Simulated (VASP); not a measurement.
# Self-consistent run: k-point mesh in 8 materials

VASP 6.6.1, self-consistent run. Wanted: levels at the zone centre within 0.003 eV.

For each material the setting was tightened step by step while the others stayed fixed. A value counts as enough if it and every tighter one keep the quantity within half of the tolerance of the tightest run.

| Material | Functional | k mesh (largest spacing, 1/Å) |
|---|---|---|
| SnTe (F-43m) | PBE | 6 × 6 × 6 (0.25) |
| AgI (F-43m) | LAK | 6 × 6 × 6 (0.28) |
| GaN (P6_3mc) | LDA | 7 × 7 × 4 (0.33) |
| CsI (Pm-3m) | SCAN | 4 × 4 × 4 (0.34) |
| SrO (Fm-3m) | LDA | 5 × 5 × 5 (0.42) |
| MoTe₂ (P6_3/mmc) | r2SCAN+rVV10 | 5 × 5 × 1 (0.45) |
| MoS₂ (R3m) | revPBE | 5 × 5 × 5 (0.46) |
| NaH (Fm-3m) | revPBE | 4 × 4 × 4 (0.56) |

The spacing is the largest over the three reciprocal axes, with the factor 2π.

## The tuned input of one series: AgI (F-43m), self-consistent run

LAK; PAW potentials I, Ag (PBE set).

INCAR:
```
SYSTEM = AgI
METAGGA = LAK
ISMEAR = 0
SIGMA = 0.03
LWAVE = .FALSE.
LCHARG = .FALSE.
ISIF = 2
PREC = SingleN
LASPH = .TRUE.
LREAL = .FALSE.
ALGO = Normal
EDIFF = 1E-6
NELM = 120
GGA_COMPAT = .FALSE.
ENCUT = 440
EFERMI = MIDGAP
LMIXTAU = .TRUE.
```

KPOINTS:
```
Automatic mesh
0
Gamma
  6 6 6
  0 0 0
```

POSCAR:
```
AgI
1.0
    0.0000000000      3.2365000000      3.2365000000
    3.2365000000      0.0000000000      3.2365000000
    3.2365000000      3.2365000000      0.0000000000
I Ag
1 1
Direct
    0.7500000000      0.7500000000      0.7500000000
    0.0000000000      0.0000000000      0.0000000000
```

Commands:
```
cat potpaw_PBE.64/I/POTCAR potpaw_PBE.64/Ag/POTCAR > POTCAR
mpirun -np 1 vasp_std > vasp.out
```

Timing: 8 timed runs behind this (inputs of 2 to 6 atoms) took 4.7 min to 2.7 h of wall time each (median 17 min), on 1 to 2 MPI ranks of various AMD EPYC and Intel Xeon processors. Among them: LDA relaxation (2 atoms), 4.7 min on one MPI rank; SCAN relaxation (2 atoms), 16 min on one MPI rank; LAK relaxation (2 atoms), 17 min on one MPI rank; LDA relaxation with spin-orbit coupling (4 atoms), 52 min on 2 MPI ranks. The times give a sense of scale, and aren't a controlled comparison. The hosts were shared with other jobs.
